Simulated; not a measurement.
## Forms of Ta2Ni: one energy to predict

These are results of DFT PBE, scalar-relativistic, plane waves, PAW, not measurements. All cells share a 420 eV cutoff and Γ-centred k meshes spaced at most about 0.3 Å⁻¹ (about 0.25 or finer for metals, 2π included). No spin polarisation.

Temperature and zero-point effects are left out. Rows are sorted by volume; energies count from the lowest form computed. Coordination counts all near atoms (those within 1.25 times the shortest distance at each site; a plus sign parts nearer from farther groups). The table shows 5 of 10 forms computed.

```tsv
row	form	source	atoms	coordination	V (Å³/atom)	gap on mesh (eV)	ΔE (meV/atom)
1	I4/mcm	COD	6	Ta 11, Ni 10	15.7	0	0
2	Cmmm	invented	3	Ta 7+4, Ni 6+8	16.5	0	694
3	cubic Laves (C15) type, Fd-3m	invented	6	Ta 6+6, Ni 16	17.6	0	894
4	fluorite type, Fm-3m	invented	3	Ta 4+6, Ni 8	17.6	0	566
5	P4/mmm	invented	3	Ta 4+6, Ni 8+2	17.6	0	?
```

The cell of row 5:

```cif
data_structure
_symmetry_space_group_name_H-M 'P4/mmm'
_symmetry_Int_Tables_number 123
_cell_length_a 4.1484
_cell_length_b 4.1484
_cell_length_c 3.0708
_cell_angle_alpha 90.000
_cell_angle_beta 90.000
_cell_angle_gamma 90.000
_cell_volume 52.84
loop_
_atom_site_label
_atom_site_type_symbol
_atom_site_symmetry_multiplicity
_atom_site_Wyckoff_symbol
_atom_site_fract_x
_atom_site_fract_y
_atom_site_fract_z
_atom_site_occupancy
Ta1 Ta 2 e 0.50000 0.00000 0.50000 1
Ni1 Ni 1 a 0.00000 0.00000 0.00000 1
```

Problem. How far above the lowest form does the open row lie?

Solution. 0.65 eV/atom, which puts it above row 4 and below row 2. Counting all near atoms, row 5 has Ta 4+6, Ni 8+2 and the lowest form (row 1) has Ta 11, Ni 10.

The lowest form is a structure that the Crystallography Open Database (COD) lists.

Spin–orbit coupling, which can matter for Ta, is left out. A magnetic state wasn't ruled out in cells without spin, among them I4/mcm, Fd-3m. Cells relaxed within their symmetry can be saddle points. Some types were kept out of the candidates beforehand, so the set may lack a known form.
